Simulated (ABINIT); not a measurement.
NaTiO2:

```
Ti Na O
1.0
     1.50659    0.86983    5.39905
    -1.50659    0.86983    5.39905
     0.00000   -1.73966    5.39905
Ti Na O
1 1 2
Cartesian
  0.0000 0.0000 8.0986
  0.0000 0.0000 0.0000
  0.0000 0.0000 3.8257
  0.0000 0.0000 12.3714
```

The cell comes from a database or a generator and needn't be the stable form of this composition.

Base run:

* Program: ABINIT 10.8.3 (patched build)
* Functional: PBE
* Potentials or basis: JTH PAW PBE v2.0
* Cutoff: 1088 eV
* k mesh: 10 × 10 × 10
* Occupations: fermi-dirac, width 0.05 eV
* Spin: no spin polarisation

Its results: band gap on the k mesh none (metal or under the smearing width); pressure 2.5 GPa; largest force 0.168 eV/Å.

**Question.** The run is repeated on the same cell with these changes: potentials or basis from JTH PAW PBE v2.0 to unnamed-code NC PBE; cutoff from 1088 eV to 1252 eV. What comes out?

**Answer.** Band gap on the k mesh none (metal or under the smearing width); pressure 1.8 GPa; largest force 0.185 eV/Å.

Caveats: an odd number of electrons without spin polarisation forces a metal; a magnetic or distorted state may lie lower; semilocal functionals often make such compounds metallic where correlation or magnetic order opens a gap, which also shifts bond lengths.

Time and hardware: of two timed runs behind this (PBE single point; inputs of 4 atoms), the shorter took 25 min of wall time and the longer 32 min, on one thread of Intel Xeon Platinum 8259CL (Skylake/Cascade Lake). Launch command: `abinit run.abi > log 2>&1`. The hosts were shared, so the times are rough.
